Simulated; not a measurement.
Stoichiometric slabs of Ti (P6_3/mmc (No. 194)), cut along different planes. They are 9 to 14 Å thick, cut from the relaxed bulk and then relaxed; γ is the mean of both faces, φ the top face's.

```
Ti
1.0
     2.93846    0.00000    0.00000
    -1.46923    2.54478    0.00000
     0.00000    0.00000    4.65063
Ti
2
Direct
  0.33333 0.66667 0.25000
  0.66667 0.33333 0.75000
```

These are results of DFT PBE, scalar-relativistic, plane waves, PAW, not measurements. Cutoff 420 eV, k spacing 0.19 to 0.25 Å⁻¹, dipole correction; spin where the bulk is magnetic.

```
        slab cell (Å²)  γ as cut (J/m²)  γ relaxed (J/m²)  φ (eV)
(001), Ti/Ti        7.5             2.10              1.97    4.46
(001), Ti/Ti        7.5             2.09              1.97    4.42
(001), Ti/Ti        7.5             2.10              1.98    4.40
(100), Ti/Ti       13.7             2.07              2.05    3.87
(100), Ti/Ti       13.7             2.46              2.25    3.36
```

(1) Estimate γ for (101), Ti/Ti (cell 15.6 Å², bulk gap 0.0 eV).

(2) Which of these faces must appear on a crystal's equilibrium shape?

Reconstructions weren't sought.

Results:

(1) 2.00 J/m² as cut and 1.93 J/m² relaxed, the lowest of the 6.

(2) By Wulff's rule each face lies at a distance from the centre in proportion to its γ, so the lowest, (101), Ti/Ti at 1.93 J/m², lies nearest and is sure to appear among those computed; areas also depend on angles and on how many equivalent faces there are.

Wall-clock times, where recorded: PBE single point (9 runs, 2 to 10 atoms), 2.1 s to 5.1 min each; PBE cell relaxation (2 atoms), 36 s; PBE relaxation (6 runs, 5 to 10 atoms), 62 s to 19 min each. They ran on one thread of various AMD EPYC, Arm Neoverse and Intel Xeon processors. This isn't a like-for-like benchmark. The hosts were shared, so the times are rough. The program was a development build.
